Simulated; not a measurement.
A (001) slab of Ti₆O (P-31m (No. 162)), 9 planes, outer planes O (top) and Ti (bottom), with 21 atoms (Ti18O3) in a surface cell of A = 22.657 Å², as cut from the bulk:

```yaml
crystal:
  lattice:
    - [5.11489, 0.00000, 0.00000]
    - [-2.55745, 4.42963, 0.00000]
    - [0.00000, 0.00000, 28.01157]
  atoms:
    - { symbol: Ti, position: [0.00000, 0.33114, 0.26775] }
    - { symbol: Ti, position: [0.66886, 0.66886, 0.26775] }
    - { symbol: Ti, position: [0.33114, 0.00000, 0.26775] }
    - { symbol: Ti, position: [0.33114, 0.33114, 0.34904] }
    - { symbol: Ti, position: [0.00000, 0.66886, 0.34904] }
    - { symbol: Ti, position: [0.66886, 0.00000, 0.34904] }
    - { symbol: O, position: [0.00000, 0.00000, 0.39316] }
    - { symbol: Ti, position: [0.00000, 0.33114, 0.43729] }
    - { symbol: Ti, position: [0.66886, 0.66886, 0.43729] }
    - { symbol: Ti, position: [0.33114, 0.00000, 0.43729] }
    - { symbol: Ti, position: [0.33114, 0.33114, 0.51858] }
    - { symbol: Ti, position: [0.00000, 0.66886, 0.51858] }
    - { symbol: Ti, position: [0.66886, 0.00000, 0.51858] }
    - { symbol: O, position: [0.00000, 0.00000, 0.56271] }
    - { symbol: Ti, position: [0.00000, 0.33114, 0.60684] }
    - { symbol: Ti, position: [0.66886, 0.66886, 0.60684] }
    - { symbol: Ti, position: [0.33114, 0.00000, 0.60684] }
    - { symbol: Ti, position: [0.33114, 0.33114, 0.68813] }
    - { symbol: Ti, position: [0.00000, 0.66886, 0.68813] }
    - { symbol: Ti, position: [0.66886, 0.00000, 0.68813] }
    - { symbol: O, position: [0.00000, 0.00000, 0.73225] }
```

Method: DFT PBE, scalar-relativistic, plane waves, PAW. Plane waves to 420 eV, a k mesh through Γ of 9×9×1 on the computed 21-atom cell and Gaussian smearing (0.10 eV); no spin polarisation. A dipole correction removes the field between periodic images along c.

Against the same 21 atoms in the bulk, the slab as cut lies 5.803 eV higher and the relaxed slab 5.214 eV higher.

Q: Work out the surface energy before and after relaxation.

A: The slab has two faces, so γ = (E_slab − N·E_bulk)/(2A), the mean of both. As cut: 5.803/(2 × 22.657) = 0.1281 eV/Å², and 1 eV/Å² = 16.02 J/m², so γ = 2.05 J/m². Relaxed: 5.214/(2 × 22.657) = 0.1151 eV/Å² = 1.84 J/m². Relaxation recovers 10 % of the cost of cutting.

Q: What is the ideal work of this cut, per area?

A: Griffith's ideal work is 2γ: 4.10 J/m² if the new faces stay rigid, 3.69 J/m² if they relax. Other cuts parallel to this plane can cost less. One thickness was run, 9 planes, so γ can still shift with it.

Spin polarisation was left out, and a magnetic state may lie lower.

Wall time of the runs, where recorded: PBE single point (2 runs, 7 to 21 atoms), 3.5 to 21 s each on 4 threads of Intel Xeon Platinum 8488C (Sapphire Rapids); PBE cell relaxation (7 atoms), 88 s on 2 threads of Intel Xeon 6975P-C (Granite Rapids); PBE relaxation (21 atoms), 2.2 min on 4 threads of Intel Xeon Platinum 8488C (Sapphire Rapids). Launch command of the longest: `dft run input.yaml --threads 4 --pin off --max-ram 10240MiB --backend cpu --events-out ev --progress --plain --runs-dir out`. Each time covers all that its run computed. The hosts were shared with other jobs. The program was a development build.
